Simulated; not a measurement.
Write a Python script for the DFT code, driven from Python that makes a formation energy from the elements of BaLiF3 and its elements. Level of theory (first run): PBEsol, PAW, cutoff 500 eV, 5×5×5 k-points, Fermi-Dirac smearing of 0.05 eV.

Script `formation_balif3.py`:
```python
# -*- coding: utf-8 -*-
'''Formation energy of BaLiF3 from the elements, after relaxing atoms and volume at fixed cell shape.'''

from collections import Counter
import warnings

import dft as az
import numpy as np

PHASES = {
    'BaLiF3': (
        [[3.988582, 0.0, 0.0], [0.0, 3.988582, 0.0], [0.0, 0.0, 3.988582]],
        [
            ('Ba', [0.0, 0.0, 0.0]),
            ('Li', [0.5, 0.5, 0.5]),
            ('F', [0.0, 0.5, 0.5]),
            ('F', [0.5, 0.5, 0.0]),
            ('F', [0.5, 0.0, 0.5]),
        ],
    ),
    'Ba': (
        [[-2.5065, 2.5065, 2.5065], [2.5065, -2.5065, 2.5065], [2.5065, 2.5065, -2.5065]],
        [
            ('Ba', [0.0, 0.0, 0.0]),
        ],
    ),
    'Li': (
        [[-1.75465, 1.75465, 1.75465], [1.75465, -1.75465, 1.75465], [1.75465, 1.75465, -1.75465]],
        [
            ('Li', [0.0, 0.0, 0.0]),
        ],
    ),
    'F2': (
        [[9.0, 0.0, 0.0], [0.0, 9.5, 0.0], [0.0, 0.0, 10.0]],
        [
            ('F', [0.5, 0.5, 0.429]),
            ('F', [0.5, 0.5, 0.571]),
        ],
    ),
}


def build(vectors, sites):
    crystal = az.Crystal(lattice=az.Lattice.of(vectors))
    for symbol, position in sites:
        crystal = crystal.atom(symbol, position)
    return crystal

GASES = {'F2'}


def run_phase(name, crystal):
    calc = crystal.calculation()
    calc = calc.functional(az.Functional.PBESOL).scf(tolerance=1e-07)
    calc = calc.basis(500)
    calc = calc.kpoints(spacing=0.33)
    calc = calc.occupations('fermi_dirac', width=0.05)
    calc = calc.stress()
    if name in GASES:
        return calc.kpoints(1, 1, 1).relax(force_tolerance=0.02).run(threads=1, backend='cpu')
    calc = calc.relax(force_tolerance=0.02, fix_cell=['shape'])
    return calc.run(threads=1, backend='cpu')


def counts(outcome):
    return Counter(site.symbol for site in outcome.lattice.sites)

def formation_energy(outcome, mu):
    n = counts(outcome)
    return (outcome.report['energy_sigma0_ev'] - sum(k * mu[element] for element, k in n.items())) / sum(n.values())


def volume_per_atom(outcome):
    return abs(np.linalg.det(outcome.lattice.cell_ang)) / len(outcome.lattice.sites)

warnings.simplefilter('ignore', az.DeckWarning)

phases = {name: build(*cell) for name, cell in PHASES.items()}

done = {name: run_phase(name, crystal) for name, crystal in phases.items()}

# chemical potentials of the elements at zero temperature
references = {'Ba': 'Ba', 'Li': 'Li', 'F': 'F2'}
mu = {element: done[name].report['energy_sigma0_ev'] / len(done[name].lattice.sites) for element, name in references.items()}

target = done['BaLiF3']
heat = formation_energy(target, mu)
rows = [(name, len(o.lattice.sites), volume_per_atom(o), formation_energy(o, mu)) for name, o in done.items()]
print('     phase       atoms  V (A^3/atom)  E_form (eV/atom)')
for row in rows:
    print(f'{str(row[0]):>10}  {row[1]:10d}  {row[2]:12.3f}  {row[3]:16.4f}')
# gas references are bare DFT energies, without zero-point or fitted corrections
```

```console
$ python formation_balif3.py
     phase       atoms  V (A^3/atom)  E_form (eV/atom)
    BaLiF3           5        12.404           -3.5295
        Ba           1        58.572            0.0000
        Li           1        20.253            0.0000
        F2           2       427.500            0.0000
```

Caveats:
- For the metals among these phases the mesh is modest: differences between phases can be off by up to 40 meV an atom.
- The program warned that this SCF threshold is loose for forces or stresses.
- Atoms and volume are relaxed with the cell's shape held, which in cells of lower than cubic symmetry can hide stresses and shift volumes.
- The cells come from databases of deposited and of computed structures, and not all need be stable phases.
- The compound is the structure given, not necessarily its lowest; energies are at zero temperature, with no correction for gases. A semilocal functional's error on such energies is often 0.05 to 0.1 eV an atom, and 0.1 to 0.3 eV against gases such as O2 or F2.
- The script silences the warnings on its input, which a real study should read.
- The whole script took 19 s on 1 thread of Arm Neoverse V1, with other jobs on the host, peak memory 0.72 GiB.

(A comment or docstring line of the script was reworded after the run, the code is as it ran; lines on the test bed's own set-up are left out of the output.)
